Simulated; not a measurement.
## Na2Te: do energies and stresses tell the same story?

The calculation used DFT PBEsol, scalar-relativistic, plane waves, PAW.

Plane waves to 420 eV, a k mesh through Γ of 6×6×6 on the computed 3-atom cell and Gaussian smearing (0.02 eV); no spin polarisation.

Relaxed cell: Fm-3m, a = 7.246 Å, b = 7.246 Å, c = 7.246 Å, α = 90.00°, β = 90.00°, γ = 90.00°, 3 atoms in the primitive cell. Whether it is the stable form of this composition wasn't checked.

Energies at zero smearing and pressures from the stress tensor, at volumes with shape and atoms relaxed:
| V (Å³/atom) | E − E(first) (meV/atom) | P (GPa) |
| --- | --- | --- |
| 27.894 | 0.00 | 3.42 |
| 28.845 | -17.06 | 2.35 |
| 29.796 | -28.25 | 1.44 |
| 30.747 | -34.47 | 0.67 |
| 31.698 | -36.44 | 0.01 |
| 32.648 | -34.80 | -0.55 |
| 33.599 | -30.09 | -1.03 |
| 34.867 | -19.76 | -1.56 |

Q: Check P = −dE/dV between neighbouring volumes, and get the bulk modulus from the pressures alone.

A: With 1 eV/Å³ = 160.2 GPa:
```json
{"middle V (Å³/atom)": "28.369", "−ΔE/ΔV (GPa)": "2.874", "mean P (GPa)": "2.888"}
{"middle V (Å³/atom)": "29.320", "−ΔE/ΔV (GPa)": "1.886", "mean P (GPa)": "1.898"}
{"middle V (Å³/atom)": "30.271", "−ΔE/ΔV (GPa)": "1.048", "mean P (GPa)": "1.058"}
{"middle V (Å³/atom)": "31.222", "−ΔE/ΔV (GPa)": "0.333", "mean P (GPa)": "0.342"}
{"middle V (Å³/atom)": "32.173", "−ΔE/ΔV (GPa)": "-0.276", "mean P (GPa)": "-0.268"}
{"middle V (Å³/atom)": "33.124", "−ΔE/ΔV (GPa)": "-0.795", "mean P (GPa)": "-0.789"}
{"middle V (Å³/atom)": "34.233", "−ΔE/ΔV (GPa)": "-1.305", "mean P (GPa)": "-1.296"}
```

The two differ by 0.01 GPa at most. The mean of two end pressures misses the average over a step by about ΔV² P″/12, up to 0.01 GPa here; with that taken off 0.00 GPa remains. Around V = 31.698 Å³/atom, the two neighbours give B = −V ΔP/ΔV = 31.698 × 1.22 / 1.902 = 20.3 GPa, against B0 = 20.2 GPa from the Birch–Murnaghan fit of the energies.

Wall times with 3 atoms in the input, where recorded: PBEsol single point (8 runs), 1.9 to 23 s each; PBEsol cell relaxation, 10 s. They ran on one thread of Arm Neoverse V1. Launch command: `dft run input.yaml --threads 1 --pin off --max-ram 2560MiB --backend cpu --events-out ev --progress --plain --runs-dir out`. Each time covers all that its run computed. The hosts were shared, and the program was a development build.
